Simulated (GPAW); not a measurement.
Crystal: TiPt3.

```
CELL_PARAMETERS angstrom
3.89700 0.00000 0.00000
0.00000 3.89700 0.00000
0.00000 0.00000 3.89700
ATOMIC_POSITIONS crystal
Pt 0.50000 0.50000 0.00000
Pt 0.50000 0.00000 0.50000
Pt 0.00000 0.50000 0.50000
Ti 0.00000 0.00000 0.00000
```

| Property | Result |
| --- | --- |
| Program | GPAW 26.7.0 |
| Task | relaxation of cell and atoms |
| Functional | PBEsol |
| Dispersion | D3(BJ)+ATM |
| Potentials or basis | PAW data sets generated in the run's folder for this functional |
| Cutoff | 600 eV |
| Basis | pw |
| k mesh | 7 × 7 × 7 |
| Occupations | fermi-dirac, width 0.05 eV |
| Spin | no spin polarisation |

At the start: pressure -5.3 GPa; volume 14.80 Å³/atom.

Question: Where does the relaxation end?

Answer: Over 3 steps the energy falls by 4.3 meV/atom and the volume is 14.50 Å³/atom (-2.0 %); space group Pm-3m (No. 221, to 0.05 Å).

The path:
| step | energy change (eV) | largest force (eV/Å) | pressure (GPa) | volume (Å³) |
| --- | --- | --- | --- | --- |
| 1 | 0.0000 | 0.0000 | -5.30 | 59.18 |
| 2 | -0.0085 | 0.0000 | -3.94 | 58.87 |
| 3 | -0.0171 | 0.0000 | 0.12 | 58.00 |

Final structure:
```
Pt Ti
1.0
     3.87098    0.00000    0.00000
     0.00000    3.87098    0.00000
     0.00000    0.00000    3.87098
Pt Ti
3 1
Direct
  0.50000 0.50000 0.00000
  0.50000 0.00000 0.50000
  0.00000 0.50000 0.50000
  0.00000 0.00000 0.00000
```

Caveat: the real-space grid changes only in steps as the cell moves; pairwise dispersion overbinds metals, which lowers pressure and volume.

Time and hardware: the GPAW run behind this (4 atoms in its input) took 2.4 min (wall time) on one thread of AMD EPYC 7R43 (Zen 3). The host was shared, so the time is rough.
